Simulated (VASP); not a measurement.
# CsH (Pm-3m) in VASP: notebook

The runs below take CsH through single point, with PBE.

All numbers are computed with VASP 6.6.1; they aren't measurements. Logs are shortened: lines on timing, memory, paths and dates and some standing lists are left out, and cuts for length are marked.

## (1) The structure

The structure is cubic, space group Pm-3m (No. 221). The conventional cell has a = 3.818 Å, b = 3.818 Å, c = 3.818 Å, α = 90.00°, β = 90.00°, γ = 90.00°. Cs (site symmetry m-3m) has 8 H at 3.31 Å as nearest neighbours. Around H (site symmetry m-3m) lie 8 Cs at 3.31 Å.

The cell comes from a database or a generator and needn't be the stable form of this composition.

## (2) Single point, PBE

The input, INCAR:

```
PREC = Accurate
ENCUT = 450
EDIFF = 1E-6
ISMEAR = 0
SIGMA = 0.02
LREAL = False
LASPH = True
NELM = 80
ALGO = Normal
ISIF = 2
LWAVE = False
LCHARG = False
GGA = PE
NBANDS = 12
```

The input, KPOINTS:

```
regular mesh
0
Gamma
  4 4 4
```

The input, POSCAR:

```
CsH
1.0
    3.8184085400      0.0000000000      0.0000000000
    0.0000000000      3.8184085400      0.0000000000
    0.0000000000      0.0000000000      3.8184085400
Cs H
1 1
Direct
    0.0000000000      0.0000000000      0.0000000000
    0.5000000000      0.5000000000      0.5000000000
```

Potentials or basis: VASP PAW PBE potentials, release 64 (Cs_sv_GW, H_GW).

Run with:

```sh
> cat potpaw_PBE.64/Cs_sv_GW/POTCAR potpaw_PBE.64/H_GW/POTCAR > POTCAR
> mpirun -np 1 vasp_std > vasp.out
```

OUTCAR:

```text
PREC = Accurate
   ENCUT = 450
   EDIFF = 1E-6
   ISMEAR = 0
   LREAL = False
   LASPH = True
   NELM = 80
   ISIF = 2
   GGA = PE

 ion  position               nearest neighbor table
   1  0.000  0.000  0.000-
   2  0.500  0.500  0.500-

  LATTYP: Found a simple cubic cell.
 ALAT       =     3.8184085400

  Lattice vectors:

 A1 = (   3.8184085400,   0.0000000000,   0.0000000000)
 A2 = (   0.0000000000,   3.8184085400,   0.0000000000)
 A3 = (   0.0000000000,   0.0000000000,   3.8184085400)

Analysis of symmetry for initial positions (statically):
=====================================================================
 Subroutine PRICEL returns:
 Original cell was already a primitive cell.

 Routine SETGRP: Setting up the symmetry group for a
 simple cubic supercell.

 Subroutine GETGRP returns: Found 48 space group operations
 (whereof 48 operations were pure point group operations)
 out of a pool of 48 trial point group operations.

The static configuration has the point symmetry O_h .

Analysis of symmetry for dynamics (positions and initial velocities):
=====================================================================
 Subroutine PRICEL returns:
 Original cell was already a primitive cell.

 Routine SETGRP: Setting up the symmetry group for a
 simple cubic supercell.

 Subroutine GETGRP returns: Found 48 space group operations
 (whereof 48 operations were pure point group operations)
 out of a pool of 48 trial point group operations.

The dynamic configuration has the point symmetry O_h .

 Subroutine INISYM returns: Found 48 space group operations
 (whereof 48 operations are pure point group operations),
 and found     1 'primitive' translations

----------------------------------------------------------------------------------------

                                     Primitive cell

  volume of cell :      55.6733

  direct lattice vectors                    reciprocal lattice vectors
     3.818408540  0.000000000  0.000000000     0.261889211  0.000000000  0.000000000
     0.000000000  3.818408540  0.000000000     0.000000000  0.261889211  0.000000000
     0.000000000  0.000000000  3.818408540     0.000000000  0.000000000  0.261889211

[... 72 lines left out ...]
   IBRION =     -1    ionic relax: 0-MD 1-quasi-New 2-CG
   NFREE  =      0    steps in history (QN), initial steepest desc. (CG)
   ISIF   =      2    stress and relaxation
   ISYM   =      2    0-nonsym 1-usesym 2-fastsym
   POTIM  = 0.5000    time-step for ionic-motion
   TEBEG  =    0.0;   TEEND  =   0.0 temperature during run
   PSTRESS=    0.0 pullay stress
   NELECT =      10.0000    total number of electrons
   NUPDOWN=      -1.0000    fix difference up-down
   EMIN   =  10.00;   EMAX   =-10.00  energy-range for DOS
   EFERMI =   0.00;   METHOD = LEGACY
   ISMEAR =     0;   SIGMA  =   0.02  broadening in eV -4-tet -1-fermi 0-gaus
   EFERMI_NEDOS =   21; number of points for ismear=-14 and -15
   IALGO  =     38    algorithm
   IMIX   =      4    mixing-type and parameters
     AMIX     =   0.40;   BMIX     =  1.00
     AMIX_MAG =   1.60;   BMIX_MAG =  1.00
  volume/ion in A,a.u.               =      27.84       187.85
  Fermi-wavevector in a.u.,A,eV,Ry     =   0.923689  1.745519 11.608509  0.853201
  Thomas-Fermi vector in A             =   2.049353
   LORBIT       =      0    0 simple, 1 ext, 2 COOP (PROOUT), +10 PAW based schemes
   GGA     = PE    functional components
   LHFCALC =     F    Hartree Fock is set to
   AEXX    =    0.0000 exact exchange contribution
   IVDW    =     0    specifies the selected vdW correction
   LEPSILON=     F    determine dielectric tensor
   LRPA    =     F    only Hartree local field effects (RPA)
 non-spin polarized calculation
 Gauss-broadening in eV      SIGMA  =   0.02
  energy-cutoff  :      450.00
  volume of cell :       55.67
 maximum number of plane-waves:      1228
 NGX is ok and might be reduce to    28
   NGX = 13   NGY = 13   NGZ = 13

 number of electron      10.0000002 magnetization

 Free energy of the ion-electron system (eV)
  ---------------------------------------------------
  ext. energy  EPLUGINS =         0.00000000
  ---------------------------------------------------
  free energy    TOTEN  =        -6.12272025 eV

  energy without entropy =       -6.12272025  energy(sigma->0) =       -6.12272025

 E-fermi :   1.9679     XC(G=0):  -7.9382

 val. band max:        1.8184874206   @ k =   0.5000   0.5000   0.5000
 cond. band min:       4.4818306264   @ k =   0.5000   0.0000   0.0000
 fundamental gap:      2.6633432057
 Fermi energy:         1.9678716317

 k-point     1 :       0.0000    0.0000    0.0000
  band No.  band energies     occupation
      1     -19.9837      2.00000
      2      -6.0665      2.00000
      3      -6.0665      2.00000
      4      -6.0665      2.00000
      5      -0.1354      2.00000
      6       5.1937      0.00000
      7       5.1937      0.00000
      8       8.9916      0.00000
      9      11.2701      0.00000
     10      11.2701      0.00000
     11      11.2708      0.00000
     12      11.6928      0.00000
[... 121 lines left out ...]
 k-point    10 :       0.5000    0.5000    0.5000
  band No.  band energies     occupation
      1     -19.5388      2.00000
      2      -7.0366      2.00000
      3      -7.0366      2.00000
      4      -7.0366      2.00000
      5       1.8185      2.00000
      6       4.5678      0.00000
      7       4.5678      0.00000
      8       4.5678      0.00000
      9      12.9275      0.00000
     10      12.9275      0.00000
     11      12.9275      0.00000
     12      13.6564      0.00000

------------------------ aborting loop because EDIFF is reached ----------------------------------------

  FORCE on cell =-STRESS in cart. coord.  units (eV):
  Direction    XX          YY          ZZ          XY          YZ          ZX
  --------------------------------------------------------------------------------------
  -------------------------------------------------------------------------------------
  Total        0.0618649      0.0618649      0.0618649      0.0000000      0.0000000      0.0000000
  in kB        1.7803584      1.7803584      1.7803584      0.0000000      0.0000000      0.0000000
  external PRESSURE =       1.7803584 kB  Pullay stress =       0.0000000 kB

 VOLUME and BASIS-vectors are now :
 -----------------------------------------------------------------------------
  energy-cutoff  :      450.00
  volume of cell :       55.67
      direct lattice vectors                 reciprocal lattice vectors
     3.818408540  0.000000000  0.000000000     0.261889211  0.000000000  0.000000000
     0.000000000  3.818408540  0.000000000     0.000000000  0.261889211  0.000000000
     0.000000000  0.000000000  3.818408540     0.000000000  0.000000000  0.261889211

 POSITION                                       TOTAL-FORCE (eV/Angst)
 -----------------------------------------------------------------------------------
      0.00000      0.00000      0.00000         0.000000      0.000000      0.000000
      1.90920      1.90920      1.90920         0.000000      0.000000      0.000000
 -----------------------------------------------------------------------------------
    total drift:                                0.000000      0.000000      0.000000

  FREE ENERGIE OF THE ION-ELECTRON SYSTEM (eV)
  ---------------------------------------------------
  free  energy   TOTEN  =        -6.1227202549 eV

  energy  without entropy=       -6.1227202549  energy(sigma->0) =       -6.12272025
```

OSZICAR:

```text
N       E                     dE             d eps       ncg     rms          rms(c)
DAV:   1     0.588453432833E+02    0.58845E+02   -0.34609E+03   240   0.598E+02
DAV:   2    -0.258004926418E+00   -0.59103E+02   -0.55695E+02   272   0.146E+02
DAV:   3    -0.686928757896E+01   -0.66113E+01   -0.65807E+01   308   0.542E+01
DAV:   4    -0.712527567833E+01   -0.25599E+00   -0.25586E+00   284   0.121E+01
DAV:   5    -0.713520807331E+01   -0.99324E-02   -0.99319E-02   316   0.229E+00    0.460E+00
DAV:   6    -0.629626631769E+01    0.83894E+00   -0.83832E-01   284   0.334E+00    0.329E+00
DAV:   7    -0.610719136279E+01    0.18907E+00   -0.87697E-01   300   0.322E+00    0.340E+00
DAV:   8    -0.612357116201E+01   -0.16380E-01   -0.72729E-02   296   0.127E+00    0.605E-01
DAV:   9    -0.612387953678E+01   -0.30837E-03   -0.39878E-03   284   0.384E-01    0.105E+00
DAV:  10    -0.612289092915E+01    0.98861E-03   -0.15264E-03   296   0.140E-01    0.623E-01
DAV:  11    -0.612271972315E+01    0.17121E-03   -0.59898E-04   296   0.979E-02    0.127E-01
DAV:  12    -0.612271997265E+01   -0.24950E-06   -0.98663E-05   312   0.403E-02    0.188E-02
DAV:  13    -0.612272025491E+01   -0.28226E-06   -0.87469E-06   300   0.158E-02
   1 F= -.61227203E+01 E0= -.61227203E+01  d E =-.104082E-27
```

Run time: 34 s. Hardware: 1 thread of Intel Xeon Platinum 8175M at 2.50GHz (Skylake/Cascade Lake), shared host; peak memory 0.16 GiB.

Results:

| Property | Result |
| --- | --- |
| Free energy | -6.1227 eV |
| Pressure | 0.2 GPa |
| Band gap on the k mesh | 2.66 eV, indirect (least direct gap 2.75 eV) |

Caveat: spin-orbit coupling is left out, which moves the levels of the heavy elements.

## (3) Single point, PBE

The input, INCAR:

```
PREC = Accurate
ENCUT = 900
EDIFF = 1E-8
ISMEAR = -1
SIGMA = 0.05
LREAL = False
LASPH = True
NELM = 100
ALGO = Normal
ISIF = 2
LWAVE = False
LCHARG = False
GGA = PE
ADDGRID = False
```

The input, KPOINTS:

```
regular mesh
0
Gamma
  17 17 17
```

POSCAR is that of step 2.

Potentials or basis: VASP PAW PBE potentials, release 64 (Cs_sv, H).

Run with:

```sh
> cat potpaw_PBE.64/Cs_sv/POTCAR potpaw_PBE.64/H/POTCAR > POTCAR
> mpirun -np 1 vasp_std > vasp.out
```

OUTCAR:

```text
PREC = Accurate
   ENCUT = 900
   EDIFF = 1E-8
   ISMEAR = -1
   LREAL = False
   LASPH = True
   NELM = 100
   ISIF = 2
   GGA = PE

 ion  position               nearest neighbor table
   1  0.000  0.000  0.000-
   2  0.500  0.500  0.500-

  LATTYP: Found a simple cubic cell.
 ALAT       =     3.8184085400

  Lattice vectors:

 A1 = (   3.8184085400,   0.0000000000,   0.0000000000)
 A2 = (   0.0000000000,   3.8184085400,   0.0000000000)
 A3 = (   0.0000000000,   0.0000000000,   3.8184085400)

Analysis of symmetry for initial positions (statically):
=====================================================================
 Subroutine PRICEL returns:
 Original cell was already a primitive cell.

 Routine SETGRP: Setting up the symmetry group for a
 simple cubic supercell.

 Subroutine GETGRP returns: Found 48 space group operations
 (whereof 48 operations were pure point group operations)
 out of a pool of 48 trial point group operations.

The static configuration has the point symmetry O_h .

Analysis of symmetry for dynamics (positions and initial velocities):
=====================================================================
 Subroutine PRICEL returns:
 Original cell was already a primitive cell.

 Routine SETGRP: Setting up the symmetry group for a
 simple cubic supercell.

 Subroutine GETGRP returns: Found 48 space group operations
 (whereof 48 operations were pure point group operations)
 out of a pool of 48 trial point group operations.

The dynamic configuration has the point symmetry O_h .

 Subroutine INISYM returns: Found 48 space group operations
 (whereof 48 operations are pure point group operations),
 and found     1 'primitive' translations

----------------------------------------------------------------------------------------

[... 115 lines left out ...]
  Thomas-Fermi vector in A             =   2.049353
   LORBIT       =      0    0 simple, 1 ext, 2 COOP (PROOUT), +10 PAW based schemes
   GGA     = PE    functional components
   LHFCALC =     F    Hartree Fock is set to
   AEXX    =    0.0000 exact exchange contribution
   IVDW    =     0    specifies the selected vdW correction
   LEPSILON=     F    determine dielectric tensor
   LRPA    =     F    only Hartree local field effects (RPA)
 non-spin polarized calculation
  energy-cutoff  :      900.00
  volume of cell :       55.67
 maximum number of plane-waves:      3435
 NGX is ok and might be reduce to    40
   NGX = 19   NGY = 19   NGZ = 19

 number of electron      10.0000000 magnetization

 Free energy of the ion-electron system (eV)
  ---------------------------------------------------
  ext. energy  EPLUGINS =         0.00000000
  ---------------------------------------------------
  free energy    TOTEN  =        -4.44507115 eV

  energy without entropy =       -4.44507115  energy(sigma->0) =       -4.44507115

 E-fermi :   1.5349     XC(G=0):  -7.9419

 val. band max:        0.6503664424   @ k =   0.4706   0.4706   0.4706
 cond. band min:       3.3695035910   @ k =   0.4706   0.0000   0.0000
 fundamental gap:      2.7191371485
 Fermi energy:         1.5349362453

 k-point     1 :       0.0000    0.0000    0.0000
  band No.  band energies     occupation
      1     -21.1328      2.00000
      2      -7.2110      2.00000
      3      -7.2110      2.00000
      4      -7.2110      2.00000
      5      -1.2747      2.00000
      6       4.0520      0.00000
      7       4.0520      0.00000
      8       7.8464      0.00000
      9      10.0911      0.00000
[... 265 lines left out ...]
 k-point    24 :       0.4706    0.1176    0.0000
  band No.  band energies     occupation
      1     -20.9603      2.00000
      2      -8.6671      2.00000
      3      -7.2634      2.00000
      4      -7.0408      2.00000
      5       0.3110      2.00000
      6       3.6685      0.00000
      7       5.1255      0.00000
      8       6.5478      0.00000
      9       6.8945      0.00000

 [... further k-points ...]

------------------------ aborting loop because EDIFF is reached ----------------------------------------

  FORCE on cell =-STRESS in cart. coord.  units (eV):
  Direction    XX          YY          ZZ          XY          YZ          ZX
  --------------------------------------------------------------------------------------
  -------------------------------------------------------------------------------------
  Total        0.1565641      0.1565641      0.1565641      0.0000000      0.0000000     -0.0000000
  in kB        4.5056313      4.5056313      4.5056313      0.0000000      0.0000000     -0.0000000
  external PRESSURE =       4.5056313 kB  Pullay stress =       0.0000000 kB

 VOLUME and BASIS-vectors are now :
 -----------------------------------------------------------------------------
  energy-cutoff  :      900.00
  volume of cell :       55.67
      direct lattice vectors                 reciprocal lattice vectors
     3.818408540  0.000000000  0.000000000     0.261889211  0.000000000  0.000000000
     0.000000000  3.818408540  0.000000000     0.000000000  0.261889211  0.000000000
     0.000000000  0.000000000  3.818408540     0.000000000  0.000000000  0.261889211

 POSITION                                       TOTAL-FORCE (eV/Angst)
 -----------------------------------------------------------------------------------
      0.00000      0.00000      0.00000         0.000000      0.000000      0.000000
      1.90920      1.90920      1.90920         0.000000      0.000000      0.000000
 -----------------------------------------------------------------------------------
    total drift:                               -0.000000      0.000000     -0.000000

  FREE ENERGIE OF THE ION-ELECTRON SYSTEM (eV)
  ---------------------------------------------------
  free  energy   TOTEN  =        -4.4450711453 eV

  energy  without entropy=       -4.4450711452  energy(sigma->0) =       -4.44507115
```

OSZICAR:

```text
N       E                     dE             d eps       ncg     rms          rms(c)
DAV:   1     0.581266238224E+02    0.58127E+02   -0.59121E+03  2970   0.144E+03
DAV:   2    -0.171852744589E+01   -0.59845E+02   -0.57026E+02  4069   0.155E+02
DAV:   3    -0.518222693725E+01   -0.34637E+01   -0.34616E+01  3342   0.444E+01
DAV:   4    -0.520622330937E+01   -0.23996E-01   -0.23994E-01  4592   0.418E+00
DAV:   5    -0.520625643232E+01   -0.33123E-04   -0.33122E-04  3706   0.113E-01    0.352E+00
DAV:   6    -0.457045024645E+01    0.63581E+00   -0.86739E-01  3273   0.379E+00    0.143E+00
DAV:   7    -0.443541678964E+01    0.13503E+00   -0.80606E-01  3463   0.346E+00    0.572E-01
DAV:   8    -0.444868015305E+01   -0.13263E-01   -0.50154E-02  3281   0.111E+00    0.236E-01
DAV:   9    -0.444502328910E+01    0.36569E-02   -0.12246E-02  3718   0.478E-01    0.410E-02
DAV:  10    -0.444506814681E+01   -0.44858E-04   -0.99511E-04  3494   0.148E-01    0.117E-02
DAV:  11    -0.444507084550E+01   -0.26987E-05   -0.13365E-05  4094   0.282E-02    0.458E-03
DAV:  12    -0.444507096266E+01   -0.11717E-06   -0.15330E-06  3735   0.110E-02    0.185E-03
DAV:  13    -0.444507113594E+01   -0.17327E-06   -0.67335E-07  3637   0.398E-03    0.177E-04
DAV:  14    -0.444507111878E+01    0.17159E-07   -0.25946E-08  3611   0.851E-04    0.129E-04
DAV:  15    -0.444507115102E+01   -0.32241E-07   -0.46264E-09  1966   0.417E-04    0.206E-05
DAV:  16    -0.444507114529E+01    0.57310E-08   -0.77610E-10  1766   0.147E-04
   1 F= -.44450711E+01 E0= -.44450711E+01  d E =-.882384E-10
```

It took 2.6 min on 1 thread of Intel Xeon Platinum 8259CL at 2.50GHz (Skylake/Cascade Lake), shared host; peak memory 0.39 GiB.

What came out:

| Property | Result |
| --- | --- |
| Free energy | -4.4451 eV |
| Pressure | 0.5 GPa |
| Band gap on the k mesh | 2.72 eV, indirect (least direct gap 2.81 eV) |

Levels at points of the mesh, in eV from the valence-band top:
| k point | band 1 | band 2 | band 3 | band 4 | band 5 | band 6 | band 7 | band 8 | band 9 |
| --- | --- | --- | --- | --- | --- | --- | --- | --- | --- |
| (0.00, 0.00, 0.00) | -21.78 | -7.86 | -7.86 | -7.86 | -1.93 | 3.40 | 3.40 | 7.20 | 9.44 |

Caveat: spin-orbit coupling is left out, which moves the levels of the heavy elements; an odd mesh through Γ misses points on the zone boundary, where band edges often lie.

(Continued in part 2 of 2.)
